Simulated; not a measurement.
**YIn$_{3}$: computed properties**

All numbers below come from DFT r2SCAN, scalar-relativistic, plane waves, PAW.

Settings: cutoff 500 eV, Γ-centred mesh 10×10×10 on the computed 4-atom cell, Gaussian smearing of 0.10 eV; no spin polarisation.

The structure is relaxed at this level of theory with its symmetry kept. Whether it is the stable form of this composition wasn't checked.

```cif
data_structure
_symmetry_space_group_name_H-M 'Pm-3m'
_symmetry_Int_Tables_number 221
_cell_length_a 4.6139
_cell_length_b 4.6139
_cell_length_c 4.6139
_cell_angle_alpha 90.000
_cell_angle_beta 90.000
_cell_angle_gamma 90.000
_cell_volume 98.22
loop_
_atom_site_label
_atom_site_type_symbol
_atom_site_symmetry_multiplicity
_atom_site_Wyckoff_symbol
_atom_site_fract_x
_atom_site_fract_y
_atom_site_fract_z
_atom_site_occupancy
Y1 Y 1 a 0.00000 0.00000 0.00000 1
In1 In 3 c 0.00000 0.50000 0.50000 1
```

* Space group: Pm-3m (No. 221)
* Volume per atom: 24.56 Å³
* Generalised Kohn–Sham band gap: none (metal)
* Density of states at the Fermi level: 2.12 states/eV per cell
* Löwdin character within 0.5 eV of the Fermi level: In 5p 45 %, Y 4d 33 %, In 5s 19 %
* Bulk modulus: 61 GPa
* Its pressure derivative: 4.5
* Bader charges (e): Y (1 in the cell) 1.46, In (3 in the cell) -0.49

Cost: 6 runs of about 3.5 core-minutes in all, on AMD EPYC 7R43 (Zen 3) (shared hosts).